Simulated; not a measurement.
Input file:

```yaml
crystal:
  lattice:
    - [-2.893048613, 2.9881517117, 2.6140380478]
    - [2.893048613, -2.9881517117, 2.6140380478]
    - [2.8527841842, 2.9478872829, -2.6140380478]
  atoms:
    - { symbol: Ta, position: [0.7011745282, 0.8380581871, 0.5392327152] }
    - { symbol: Ta, position: [0.849351012, 0.3278420416, 0.1771930536] }
    - { symbol: Ta, position: [0.2988254718, 0.1619418129, 0.4607672848] }
    - { symbol: Ta, position: [0.150648988, 0.6721579584, 0.8228069464] }
    - { symbol: Si, position: [0.2369397326, 0.2369397326, 0.0] }
    - { symbol: Si, position: [0.7630602674, 0.7630602674, 0.0] }
basis:
  ecutwfc: 420
kpoints:
  mp_grid: { grid: [8, 8, 8] }
hamiltonian:
  xc: pbe
scf:
  occupations: { method: gaussian, width: 0.1 }
output:
  forces: true
  stress: true
  eigenvalues: true
```

It can be run as
```bash
dft run input.yaml --threads 1 --pin off --backend cpu --events-out ev --progress --plain --runs-dir out  # memory cap (--max-ram) not shown
```

These are results of DFT PBE, scalar-relativistic, plane waves, PAW, not measurements.

Abridged output (iterations and final results):

```
SCF iter   1: F=—  HF=-41001.096812 eV  |F-HF|=—  |Δ(HF+E_count)|=         —  Δρ=6.20e-3  dr2=2.65e-2  ethr=1.77e-3  ⟨swp⟩=5.5  Hψ=23117  notcnv=0
SCF iter   2: F=—  HF=-41001.093498 eV  |F-HF|=—  |Δ(HF+E_count)|=   3.31e-3  Δρ=3.63e-3  dr2=9.08e-3  ethr=4.41e-5  ⟨swp⟩=1.4  Hψ=6666  notcnv=0
SCF iter   3: F=—  HF=-41001.091730 eV  |F-HF|=—  |Δ(HF+E_count)|=   1.77e-3  Δρ=4.18e-4  dr2=3.24e-4  ethr=1.51e-5  ⟨swp⟩=2.2  Hψ=6945  notcnv=0
SCF iter   4: F=—  HF=-41001.091672 eV  |F-HF|=—  |Δ(HF+E_count)|=   5.76e-5  Δρ=1.83e-4  dr2=5.20e-5  ethr=5.40e-7  ⟨swp⟩=2.0  Hψ=6752  notcnv=0
SCF iter   5: F=—  HF=-41001.091646 eV  |F-HF|=—  |Δ(HF+E_count)|=   2.65e-5  Δρ=5.17e-5  dr2=5.27e-6  ethr=8.67e-8  ⟨swp⟩=2.0  Hψ=7192  notcnv=0
SCF iter   6: F=—  HF=-41001.091645 eV  |F-HF|=—  |Δ(HF+E_count)|=   7.87e-7  Δρ=1.26e-5  dr2=1.18e-7  ethr=8.78e-9  ⟨swp⟩=2.0  Hψ=6891  notcnv=0
SCF iter   7: F=-41001.091645 eV  HF=-41001.091645 eV  |F-HF|=1.74e-9  |Δ(HF+E_count)|=   9.64e-9  Δρ=2.30e-6  dr2=4.65e-9  ethr=1.67e-10  ⟨swp⟩=9.4  Hψ=21009  notcnv=0
SCF 1 converged in 7 iterations: F = -41001.091645 eV  dr2 = 4.65e-9
SCF converged after 7 iterations
Free energy (F): -41001.091645 eV
Harris-Foulkes:  -41001.091645 eV  (|F-HF|=1.74e-9)
Internal energy: -41001.081808 eV  (E = F + TS)
E sigma→0 (E₀):  -41001.086727 eV
Entropy (-TS):   -0.009837 eV (-1.640 meV/atom)
Fermi energy:    18.849125 eV
--- Per-component energies (eV) ---
  E_band       = -326.732418
  E_kinetic    = 1577.840397
  E_local      = -2383.332093  (includes V_loc(G=0)·N_el)
  E_nonlocal   = 117.467293
  E_hartree    = 875.730326
  E_xc         = -997.974603
  E_vxc        = -927.747840  (∫ρ·V_xc dr)
  E_paw        = -34616.486825  (= ΣΔE_a)
  E_vpaw       = -462.423358  (= ΣTr[D̂ρ^β])
  E_aug_tail   = 0.000620  (compensation charges beyond the density's cutoff)
  E_ewald      = -5574.326924
  E_smearing   = -0.009837  (= −TS)
--- Forces (eV/Å), atoms counted from 1 ---
  atom   1  Ta    -1.01549958    -6.57933153     0.00000000
  atom   2  Ta     2.10314891    -2.30890991     0.00000000
  atom   3  Ta     1.01549958     6.57933153     0.00000000
  atom   4  Ta    -2.10314891     2.30890991     0.00000000
  atom   5  Si     0.00000000     0.00000000     4.71954412
  atom   6  Si     0.00000000     0.00000000    -4.71954412
--- Stress (GPa, compression-positive) ---
       41.977829      10.013764       0.000000
       10.013764      41.180273       0.000000
        0.000000       0.000000      21.896186
  P = ⅓ Tr σ = 35.0181 GPa (350.181 kbar)
--- Band table (eV; the first three rows and the last of 150) ---
  k-point 0: bands = ["-48.4466", "-48.3663", "-48.3335", "-48.3248", "-15.4489", "-15.3723", "-15.3615", "-15.3418", "-15.2960", "-15.1609", "-14.9061", "-14.8790", "-14.8547", "-14.6817", "-14.5823", "-14.4196", "6.6963", "10.6711", "13.5744", "14.7526", "14.8850", "15.1203", "15.8409", "16.0865", "16.2073", "16.5409", "16.8974", "17.1796", "18.0919", "18.3720", "20.3128", "20.5640", "20.7395", "20.9974", "21.1846", "21.7667"]
  k-point 1: bands = ["-48.4426", "-48.3682", "-48.3348", "-48.3256", "-15.4642", "-15.3848", "-15.3626", "-15.3099", "-15.2491", "-15.1821", "-14.9241", "-14.8718", "-14.8571", "-14.6813", "-14.5816", "-14.4420", "6.8668", "10.7841", "13.2738", "14.0288", "15.3076", "15.6065", "15.7953", "16.1023", "16.1431", "16.2887", "16.6398", "17.3977", "17.9292", "18.4407", "20.0906", "20.3683", "20.8824", "21.1762", "21.2554", "22.1318"]
  k-point 2: bands = ["-48.4314", "-48.3722", "-48.3431", "-48.3245", "-15.4661", "-15.3818", "-15.3650", "-15.2621", "-15.2248", "-15.1605", "-14.9893", "-14.9063", "-14.8127", "-14.6808", "-14.5913", "-14.4841", "7.3336", "11.0951", "12.7054", "13.2664", "15.1325", "15.3527", "15.8615", "16.1066", "16.3654", "16.4854", "16.7824", "17.0988", "18.0275", "18.8598", "19.6342", "19.6805", "20.4580", "21.4613", "22.3567", "22.8198"]
  k-point 149: bands = ["-48.3982", "-48.3844", "-48.3542", "-48.3343", "-15.5621", "-15.5238", "-15.4041", "-15.2860", "-15.1935", "-15.1167", "-14.8556", "-14.7762", "-14.7652", "-14.6768", "-14.6605", "-14.5122", "9.3097", "11.4207", "12.4018", "12.6929", "12.7690", "14.6797", "14.7487", "16.1786", "16.5840", "17.4147", "17.5835", "17.9019", "18.0449", "18.4155", "18.9631", "19.7947", "20.1336", "20.1949", "20.9877", "21.9379"]
```

Self-consistency was reached.

Spin–orbit coupling is left out, which can shift energies with elements as heavy as these.

Run time: the PBE single point behind this (6 atoms in its input) took 25 s of wall time on one thread (processor not recorded). The program was a development build.
